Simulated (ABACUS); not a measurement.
# Pa (I4/mmm) in ABACUS: notebook

Aim: see how the results for Pa move with the level of theory and the settings. Levels: PBE, LDA. Tasks: single point.

Program: ABACUS 3.10.1. These are calculated values, not measurements. Logs are shortened: lines on timing, memory, paths and dates and some standing lists are left out, and cuts for length are marked.

### 1 The crystal as given

Symmetry: I4/mmm, No. 139, tetragonal system. Conventional cell: a = 3.925 Å, b = 3.925 Å, c = 3.238 Å, α = 90.00°, β = 90.00°, γ = 90.00°. Pa (site symmetry 4/mmm) has 10 Pa at 3.21 to 3.24 Å as nearest neighbours.

### 2 Single point, PBE

Contents of INPUT:

```
INPUT_PARAMETERS
suffix              Pa
calculation         scf
basis_type          lcao
pseudo_dir          ./
orbital_dir         ./
symmetry            1
dft_functional      pbe
ecutwfc             100
pseudo_rcut         10
nspin               1
nbands              16
ks_solver           genelpa
smearing_method     fd
smearing_sigma      0.00367493
scf_thr             1e-07
scf_nmax            100
mixing_type         broyden
mixing_beta         0.7
cal_force           1
cal_stress          1
out_mul             1
out_chg             1
out_pot             2
out_elf             1
```

Contents of STRU:

```
ATOMIC_SPECIES
Pa 231.0359 Pa.upf

NUMERICAL_ORBITAL
Pa_confined-atom_8au_3s2p3d2f.orb

LATTICE_CONSTANT
1.8897261246

LATTICE_VECTORS
-1.9625000000 1.9625000000 1.6190000000
1.9625000000 -1.9625000000 1.6190000000
1.9625000000 1.9625000000 -1.6190000000

ATOMIC_POSITIONS
Direct

Pa
0.0
1
0.0000000000 0.0000000000 0.0000000000 1 1 1
```

Contents of KPT:

```
K_POINTS
0
Gamma
11 11 11 0 0 0
```

Potentials or basis: PseudoDojo NC SR 0.4.1 PBE standard, unnamed-code NC actinides, DZP LCAO (the cutoffs set its grid).

Started as:

```sh
$ OMP_NUM_THREADS=1 mpirun -np 4 abacus > log
```

running log:

```text
[... set-up lines left out ...]
 LCAO ALGORITHM --------------- ION=   1  ELEC=   1--------------------------------

 Density error is 0.0925929393573
----------------------------------------------------------
     Energy           Rydberg                 eV
----------------------------------------------------------
 E_KohnSham     -386.4695916541      -5258.1885502289
 E_Harris       -396.1461697271      -5389.8451491643
 E_Fermi        1.8853445701         25.6514288472
----------------------------------------------------------

 LCAO ALGORITHM --------------- ION=   1  ELEC=   2--------------------------------

 Density error is 0.0549469649967
----------------------------------------------------------
     Energy           Rydberg                 eV
----------------------------------------------------------
 E_KohnSham     -386.5723655251      -5259.5868604797
 E_Harris       -380.8305969542      -5181.4660913187
 E_Fermi        1.7293705460         23.5292933791
----------------------------------------------------------

 LCAO ALGORITHM --------------- ION=   1  ELEC=   3--------------------------------

 Density error is 0.012006226031
----------------------------------------------------------
     Energy           Rydberg                 eV
----------------------------------------------------------
 E_KohnSham     -386.6154070071      -5260.1724698855
 E_Harris       -387.8074248847      -5276.3907051385
 E_Fermi        1.8021814313         24.5199362953
----------------------------------------------------------

 LCAO ALGORITHM --------------- ION=   1  ELEC=   4--------------------------------

 Density error is 0.00412239684651
----------------------------------------------------------
     Energy           Rydberg                 eV
----------------------------------------------------------
 E_KohnSham     -386.6174501885      -5260.2002687951
 E_Harris       -386.1939957036      -5254.4388749558
 E_Fermi        1.7855698396         24.2939239959
----------------------------------------------------------

 LCAO ALGORITHM --------------- ION=   1  ELEC=   5--------------------------------

 Density error is 0.000281295258835
----------------------------------------------------------
     Energy           Rydberg                 eV
----------------------------------------------------------
 E_KohnSham     -386.6175982049      -5260.2022826606
 E_Harris       -386.5916041966      -5259.8486160340
 E_Fermi        1.7896690733         24.3496969317
----------------------------------------------------------

 LCAO ALGORITHM --------------- ION=   1  ELEC=   6--------------------------------

 Density error is 0.000162145889567
----------------------------------------------------------
     Energy           Rydberg                 eV
----------------------------------------------------------
 E_KohnSham     -386.6175992293      -5260.2022965996
 E_Harris       -386.6346930985      -5260.4348706207
 E_Fermi        1.7901347634         24.3560329698
----------------------------------------------------------

 LCAO ALGORITHM --------------- ION=   1  ELEC=   7--------------------------------

 Density error is 2.62634728946e-05
----------------------------------------------------------
     Energy           Rydberg                 eV
----------------------------------------------------------
 E_KohnSham     -386.6175995824      -5260.2023014033
 E_Harris       -386.6149937807      -5260.1668476518
 E_Fermi        1.7899272762         24.3532099619
----------------------------------------------------------

 LCAO ALGORITHM --------------- ION=   1  ELEC=   8--------------------------------

 Density error is 2.43578394148e-06
----------------------------------------------------------
     Energy           Rydberg                 eV
----------------------------------------------------------
 E_KohnSham     -386.6175995875      -5260.2023014729
 E_Harris       -386.6173499156      -5260.1989045113
 E_Fermi        1.7899525079         24.3535532563
----------------------------------------------------------

 LCAO ALGORITHM --------------- ION=   1  ELEC=   9--------------------------------

 Density error is 1.47846434785e-07
----------------------------------------------------------
     Energy           Rydberg                 eV
----------------------------------------------------------
 E_KohnSham     -386.6175995876      -5260.2023014736
 E_Harris       -386.6175841143      -5260.2020909482
 E_Fermi        1.7899549670         24.3535867142
----------------------------------------------------------

 LCAO ALGORITHM --------------- ION=   1  ELEC=  10--------------------------------

 Density error is 3.56966070329e-09
----------------------------------------------------------
     Energy           Rydberg                 eV
----------------------------------------------------------
 E_KohnSham     -386.6175995877      -5260.2023014755
 E_KS(sigma->0) -386.6168255745      -5260.1917704851
 E_Harris       -386.6175997021      -5260.2023030310
 E_band         -39.3863886962       -535.8793099110
 E_one_elec     -139.2155801528      -1894.1251404544
 E_Hartree      70.5715678784        960.1754399402
 E_xc           -41.6420865903       -566.5696542378
 E_Ewald        -276.3299526965      -3759.6618847427
 E_entropy(-TS) -0.0015480265        -0.0210619808
 E_descf        0.0000000000         0.0000000000
 E_exx          0.0000000000         0.0000000000
 E_Fermi        1.7899551307         24.3535889421
----------------------------------------------------------

 charge density convergence is achieved
 final etot is -5260.2023015 eV
 EFERMI = 24.353588942 eV
The vacuum level is 23.260804909 eV

 STATE ENERGY(eV) AND OCCUPATIONS    NSPIN == 1
 1/126 kpoint (Cartesian) = 0.0000 0.0000 0.0000 (723 pws)
       1       -65.4365     0.00150263
       2       -65.3754     0.00150263
       3       -65.3664     0.00150263
       4       -65.3664     0.00150263
       5       -65.3555     0.00150263
       6       -17.6545     0.00150263
[... 8 lines left out ...]
      15        26.1919    1.61902e-19
      16        26.1919    1.61902e-19

 2/126 kpoint (Cartesian) = 0.023162 0.0000 -0.028076 (717 pws)
       1       -65.4370      0.0120210
       2       -65.3750      0.0120210
       3       -65.3663      0.0120210
       4       -65.3663      0.0120210
       5       -65.3559      0.0120210
       6       -17.6119      0.0120210
[... 8 lines left out ...]
      15        26.1102    6.63543e-18
      16        26.2177    7.72967e-19

 3/126 kpoint (Cartesian) = 0.046323 0.0000 -0.056151 (705 pws)
       1       -65.4373      0.0120210
       2       -65.3741      0.0120210
       3       -65.3660      0.0120210
       4       -65.3660      0.0120210
       5       -65.3557      0.0120210
       6       -17.4949      0.0120210
[... 8 lines left out ...]
      15        25.8794    6.70845e-16
      16        26.0847    1.10616e-17

 4/126 kpoint (Cartesian) = 0.069485 0.0000 -0.084227 (706 pws)
       1       -65.4375      0.0120210
       2       -65.3734      0.0120210
       3       -65.3657      0.0120210
       4       -65.3654      0.0120210
       5       -65.3551      0.0120210
       6       -17.3372      0.0120210
[... 8 lines left out ...]
      15        25.5736    3.04119e-13
      16        26.1523    2.86245e-18

 5/126 kpoint (Cartesian) = 0.092646 0.0000 -0.11230 (706 pws)
       1       -65.4377      0.0120210
       2       -65.3731      0.0120210
       3       -65.3655      0.0120210
       4       -65.3648      0.0120210
       5       -65.3544      0.0120210
       6       -17.1881      0.0120210
[... 8 lines left out ...]
      15        25.8432    1.38355e-15
      16        26.3752    3.31519e-20

 6/126 kpoint (Cartesian) = 0.11581 0.0000 -0.14038 (707 pws)
       1       -65.4377      0.0120210
       2       -65.3733      0.0120210
       3       -65.3653      0.0120210
       4       -65.3644      0.0120210
       5       -65.3540      0.0120210
       6       -17.0965      0.0120210
[... 8 lines left out ...]
      15        26.1488    3.07078e-18
      16        26.4421    8.69593e-21

[... levels at 120 further k points ...]

 correction force for each atom along direction 1 is -4.95606e-14
 correction force for each atom along direction 2 is 1.44046e-13
 correction force for each atom along direction 3 is 1.26047e-14
------------------------------------------------------------------------------------------
 TOTAL-FORCE (eV/Angstrom)
------------------------------------------------------------------------------------------
                       Pa1         0.0000000000         0.0000000000         0.0000000000
------------------------------------------------------------------------------------------

----------------------------------------------------------------
 TOTAL-STRESS (KBAR)
----------------------------------------------------------------
        13.0009597076         0.0000000000        -0.0000000000
         0.0000000000        13.0009597076        -0.0000000000
         0.0000000000         0.0000000000       -14.8852814798
----------------------------------------------------------------
 TOTAL-PRESSURE: 3.705546 KBAR

 --------------------------------------------
 !FINAL_ETOT_IS -5260.2023014755022814 eV
 --------------------------------------------
```

Wall time 18 s (4 MPI ranks of Intel Xeon Platinum 8175M at 2.50GHz (Skylake/Cascade Lake), shared host); peak memory 0.48 GiB.

What came out:

* Free energy: -5260.2023 eV
* Pressure: 0.4 GPa
* Band gap on the k mesh: none (metal or under the smearing width)

Stress tensor (GPa, compression positive):
```
 1.30  0.00  0.00
 0.00  1.30  0.00
 0.00  0.00 -1.49
```

Levels at points of the mesh, in eV from the Fermi level:
```
           k point  band 8  band 9  band 10  band 11  band 12  band 13  band 14  band 15  band 16
(0.00, 0.00, 0.00)  -16.52  -16.08    -4.60    -0.38    -0.38    -0.11     0.55     1.84     1.84
```

Caveat: the atomic orbitals were generated for these runs and aren't a published set; spin-orbit coupling is left out, which moves the levels of the heavy elements; the basis of atomic orbitals isn't converged, which shifts pressures, moduli and gaps.

[end of part 1 of 2]
